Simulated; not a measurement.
# Sn2Pt: properties at the relaxed cell

The task here is to estimate one member of a computed series from the others.

The COD entry's cell or inner coordinates are ideal or old and differ from later refinements, so a difference from it is no clean test against experiment.

Computed with an electronic-structure code (DFT r2SCAN, scalar-relativistic, plane waves, PAW, unless a step's input says otherwise).

1 further run of the same task is left out (set aside as unsound or not needed).

### The starting structure

It takes space group Fm-3m (No. 225, cubic). The conventional cell has a = 6.480 Å, b = 6.480 Å, c = 6.480 Å, α = 90.00°, β = 90.00°, γ = 90.00°. Sn (site symmetry -43m) has 4 Pt at 2.81 Å in its first shell of neighbours. Pt (site symmetry m-3m) has 8 Sn at 2.81 Å in its first shell of neighbours.

Structure file:

```
Sn Pt
1.0
     0.00000    3.24019    3.24019
     3.24019    0.00000    3.24019
     3.24019    3.24019    0.00000
Sn Pt
2 1
Direct
  0.25000 0.25000 0.25000
  0.75000 0.75000 0.75000
  0.00000 0.00000 0.00000
```

It is the result of an earlier relaxation at this level (volume 22.68 Å³/atom; gap on the mesh: none (metal)).

Set-up of the first run:

File input.yaml:

```yaml
crystal:
  lattice:
    - [0.0, 3.2401901465, 3.2401901465]
    - [3.2401901465, 0.0, 3.2401901465]
    - [3.2401901465, 3.2401901465, 0.0]
  atoms:
    - { symbol: Sn, position: [0.25, 0.25, 0.25] }
    - { symbol: Sn, position: [0.75, 0.75, 0.75] }
    - { symbol: Pt, position: [0.0, 0.0, 0.0] }
basis:
  ecutwfc: 500
kpoints:
  mp_grid: { grid: [12, 12, 12] }
  band_path:
    path:
      - [[0.0, 0.0, 0.0], [0.5, 0.0, 0.5], [0.625, 0.25, 0.625]]
      - [[0.375, 0.375, 0.75], [0.0, 0.0, 0.0], [0.5, 0.5, 0.5], [0.5, 0.25, 0.75], [0.5, 0.0, 0.5]]
    npoints: 14
hamiltonian:
  xc: r2scan
scf:
  occupations: { method: gaussian, width: 0.1 }
  n_extra_bands: 7
output:
  forces: true
  stress: true
  eigenvalues: true
  populations: true
  dos: { projected: true, de: 0.02, nscf_kmesh: { grid: [18, 18, 18] } }
  bader: true
  write_density: true
  write_potential: true
  elf: true
  volumetric_format: npy
```

Started as:

```console
$ dft run input.yaml --threads 1 --pin off --max-ram 2560MiB --backend cpu --events-out ev --progress --plain --runs-dir out
```

Steps of the session up to this table: Electronic structure at the relaxed geometry; The cell as listed, for comparison; Volume × 0.97; The cell scaled to 1.03 of its volume; Volume × 0.94; Point at V/V0 = 1.06; Volume × 0.91; Point at V/V0 = 1.10; Point at V/V0 = 0.88.

One table of the session follows, with a row left open; its other results are not shown here.

It belongs to the step «Equation of state». 

| volume (Å³/atom) | energy above the lowest point (meV/atom) | pressure (GPa) |
| --- | --- | --- |
| 19.957 | 138.7 | 18.75 |
| 20.638 | 72.6 | 12.65 |
| 21.318 | 30.1 | 7.61 |
| 21.998 | 7.1 | 3.44 |
| 22.679 | 0.0 | -0.01 |
| 23.359 | ? | ? |
| 24.040 | 23.9 | -5.31 |
| 24.947 | 61.7 | -7.85 |

Q: Estimate the row for volume (Å³/atom) = 23.359 from the others.

Worked estimate for «energy above the lowest point (meV/atom)». A straight line through the neighbours (22.679, 0.0) and (24.040, 23.9) gives 0.0 + (23.9 − 0.0) × (23.359 − 22.679) / (24.040 − 22.679) = 11.9; a parabola fitted to 4 rows on both sides gives 6.5.

The run gave: energy above the lowest point (meV/atom): 6.2; pressure (GPa): -2.89. In «energy above the lowest point (meV/atom)» the line misses by +5.7 and the parabola by +0.3.

Wall time of the runs with 3 atoms in the input, where recorded: r2SCAN single point (9 runs), 15 to 81 s each on one thread of virtual AMD Turin (Zen 5); r2SCAN cell relaxation, 86 s on one thread of Arm Neoverse V2. Each time covers all that its run computed. The hosts were shared with other jobs. The program was a development build.
